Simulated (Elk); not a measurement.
**Ce: Kohn–Sham core eigenvalues**

```xyz
1
Lattice="0.0000 2.3362 2.3362 2.3362 0.0000 2.3362 2.3362 2.3362 0.0000" Properties=species:S:1:pos:R:3 pbc="T T T"
Ce    0.0000    0.0000    0.0000
```

The conventional cell has a = 4.672 Å, b = 4.672 Å, c = 4.672 Å, α = 90.00°, β = 90.00°, γ = 90.00°. Ce (atom 1) is surrounded by 12 Ce at 3.30 Å.

Structure from Materials Project entry mp-28 (possibly hypothetical), not relaxed further.

Semilocal functionals without a Hubbard term describe localised f shells poorly; where the shell is localised, the real material differs.

Method: DFT, PBE, all-electron APW+lo, Dirac cores, scalar-relativistic bands in Elk 11.2.3 with local patches.

Sampling and basis: a Γ-centred 11×11×11 k mesh, Fermi–Dirac smearing of 0.0272 eV, R·Kmax = 8 on the mean sphere radius, lmax = 10, no spin polarisation; no run of a second program bears this one out, and levels, gaps and moments can depend on Elk's basis and start.

Levels are Kohn–Sham eigenvalues in eV below the Fermi level. Cores are solved by the Dirac equation on point nuclei, without Breit or QED terms; the bands are scalar-relativistic. These are initial-state values: measured binding energies are usually larger (except deep s levels of the heaviest atoms), while splittings and shifts carry over better.

Ce (sphere radius 2.80 bohr, 56.09 e inside): 1s 40230.4, 2s 6433.8, 2p1/2 6073.7, 2p3/2 5627.1, 3s 1380.90, 3p1/2 1228.51, 3p3/2 1140.75, 3d3/2 874.47, 3d5/2 855.63, 4s 274.65, 4p1/2 218.05, 4p3/2 199.18, 4d3/2 106.26, 4d5/2 102.95

(1) What are the spin–orbit splittings of the core shells of Ce?

## Answers

(1) 2p 446.6 eV, 3p 87.8 eV, 3d 18.8 eV, 4p 18.9 eV, 4d 3.3 eV.

Cost: the Elk run behind this took 35 s of wall time on one thread (processor not recorded). The command was `OMP_NUM_THREADS=1 elk`.
